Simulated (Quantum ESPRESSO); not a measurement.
# LaP: equation of state with r2SCAN

Crystal: LaP.

```
La P
1.0
     0.00000    3.01250    3.01250
     3.01250    0.00000    3.01250
     3.01250    3.01250    0.00000
La P
1 1
Cartesian
  0.0000 0.0000 0.0000
  3.0125 3.0125 3.0125
```

- Program: Quantum ESPRESSO 7.5
- Task: equation of state
- Functional: r2SCAN
- Potentials or basis: SG15 PBE 1.2
- Cutoff: 952 eV
- Density cutoff: 3810 eV
- k mesh: 6 × 6 × 6
- Occupations: fermi-dirac, width 0.05 eV
- Spin: no spin polarisation
- Symmetry: off
- Mixing beta: 0.5
- Most SCF iterations: 120
- SCF threshold: 1e-08 Ry

```
Equilibrium volume                      : 27.93 Å³/atom
Bulk modulus                            : 76 GPa
Pressure derivative of the bulk modulus : 4.0
```

Energy against volume, from the lowest point:
```tsv
volume (Å³/atom)	energy (meV/atom)
25.699	48.36
26.245	26.57
26.792	11.67
27.339	3.01
27.886	0.00
28.432	2.11
28.979	8.85
```

All runs of the series together: 19 min on 4 threads of AMD EPYC 7R43 64-Core Processor (Zen 3) (shared host).

Caveat: the potentials were made for another functional, which shifts forces and pressure. Zero-point motion and thermal expansion aren't in these numbers.
